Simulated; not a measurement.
Co3Mo:

```
Mo Co
1.0
     3.56267    0.00000    0.00000
     0.00000    3.56267    0.00000
     0.00000    0.00000    3.56267
Mo Co
1 3
Direct
  0.00000 0.00000 0.00000
  0.00000 0.50000 0.50000
  0.50000 0.00000 0.50000
  0.50000 0.50000 0.00000
```

The cell comes from a database or a generator and needn't be the stable form of this composition.

Base run:

| Property | Result |
| --- | --- |
| Program | unnamed code |
| Functional | PBEsol |
| Potentials or basis | built-in PAW |
| Cutoff | 420 eV (not typed: the program's choice for these potentials) |
| k mesh | 6 × 6 × 6 |
| Occupations | fermi-dirac, width 0.05 eV |
| Spin | collinear spin, ferromagnetic start |
| Starting moments | [0.7428571429, 1.4857142857, 1.4857142857, 1.4857142857] μB |
| Fixed moment | 5.2 μB |

Its results: pressure 11.5 GPa; site moments Mo +0.57; Co +1.50 μB.

**Question.** After a change of settings the same cell gave: pressure 35.3 GPa; site moments Mo +1.34; Co +2.28 μB. Which change was it?
A. fixed moment from 5.2 μB to 8.8 μB; moments at the start from [0.74, 1.49, 1.49, 1.49] to [1.26, 2.51, 2.51, 2.51]
B. fixed moment from 5.2 μB to 14 μB; moments at the start from [0.74, 1.49, 1.49, 1.49] to [2.0, 4.0, 4.0, 4.0]
C. fixed moment from 5.2 μB to 10.5 μB; moments at the start from [0.74, 1.49, 1.49, 1.49] to [1.5, 3.0, 3.0, 3.0]
D. fixed moment from 5.2 μB to 7 μB; moments at the start from [0.74, 1.49, 1.49, 1.49] to [1.0, 2.0, 2.0, 2.0]

**Answer.** A.

Caveats: the total moment is fixed, so each spin has its own Fermi level; the PAW data sets come from PBE, with cores solved anew for the run's functional, which leaves a small shift of forces and pressure; the thresholds are loose for stress; the pressure on the cell as given is tens of GPa (some runs).

Time and hardware: 7 timed runs behind this (PBEsol single point; inputs of 4 atoms) needed 2.9 to 3.8 s of wall time each (median 3 s), on 2 threads of Arm Neoverse V1. Launch command: `dft run input.yaml --threads 2 --pin off --max-ram 5632MiB --backend cpu --events-out ev --progress --plain --runs-dir out`. The hosts were shared with other jobs. The program was a development build.
